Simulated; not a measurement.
**Lattice dynamics at Γ of ZrO2 (Pnma)**

Perturbation theory with PBEsol on the PBEsol cell, ground state and force constants on a 4×6×4 mesh. The values are computed, spin-unpolarised, and not measurements.

It is orthorhombic, Pnma (No. 62); a = 7.646 Å, b = 3.425 Å, c = 5.394 Å in the conventional setting, 11.77 Å³ an atom. Zr is surrounded by 7 O at 2.06–2.23 Å; O is surrounded by 4 Zr at 2.15–2.23 Å; O is surrounded by 3 Zr at 2.06–2.11 Å.

```xyz
12
Lattice="7.6464 0.0000 0.0000 0.0000 3.4246 0.0000 0.0000 0.0000 5.3942" Properties=species:S:1:pos:R:3 pbc="T T T"
Zr    6.3477    0.8562    0.7724
Zr    2.5245    0.8562    1.9247
Zr    5.1219    2.5685    3.4695
Zr    1.2987    2.5685    4.6218
O     0.8407    0.8562    0.5874
O     2.7316    2.5685    0.7044
O     6.5548    2.5685    1.9927
O     4.6639    0.8562    2.1097
O     2.9825    2.5685    3.2844
O     1.0916    0.8562    3.4014
O     4.9148    0.8562    4.6898
O     6.8057    2.5685    4.8068
```

Optical modes without the longitudinal term:
```tsv
ω (cm⁻¹)	degeneracy	IR intensity, summed over the level ((D/Å)²/amu)
99	1	0.00
121	1	0.00
163	1	0.00
167	1	0.00
194	1	0.00
199	1	1.24
205	1	0.00
231	1	0.86
292	1	0.00
311	1	98.49
317	1	27.80
330	1	0.00
342	1	11.02
348	1	0.00
349	1	0.00
382	1	0.00
385	1	88.01
392	1	0.00
420	1	39.70
420	1	0.00
462	1	0.00
482	1	29.45
496	1	0.00
508	1	0.00
514	1	0.00
524	1	13.97
529	1	0.00
553	1	8.64
572	1	0.00
595	1	0.00
641	1	0.00
666	1	1.03
699	1	0.00
```

All optical modes at Γ are real, from 99 to 699 cm⁻¹ without the longitudinal term; this says nothing of other wave vectors. With the long-range field the highest mode reaches 709 cm⁻¹. Of the real levels 12 are infrared active, the strongest at 311 cm⁻¹.

ε∞: 4.84, 5.27 and 5.16 along x, y and z. With the ions relaxed, ε⁰ is 14.8, 21.4 and 16.2 along x, y and z. Born charges, averaged over directions: Zr +5.08, O -2.59 to -2.49 e. The program notes that the ground state's band table doesn't vouch for all the bands that the response reads.

For comparison, on the r2SCAN cell the mean ε∞ is 4.69 with r2SCAN (ground state on 4×6×4; least gap 4.68 eV in its run on 4×8×6 and the special points).

The runs are scalar-relativistic, without spin-orbit coupling.

Cost: 7 timed runs behind this took 4.8 to 52 s of wall time each (median 24 s), on one NVIDIA H100 GPU, with 2 threads of AMD EPYC 7R13 (Zen 3). For example: r2SCAN single point (12 atoms), 4.8 s; PBE band structure (12 atoms), 6.7 s; r2SCAN relaxation (12 atoms), 23 s; PBEsol relaxation (12 atoms), 24 s; PBEsol phonon run, 38 s; PBE relaxation (12 atoms), 39 s. The times give a sense of scale, and aren't a controlled comparison. The hosts were shared, so the times are rough. The program was a development build.
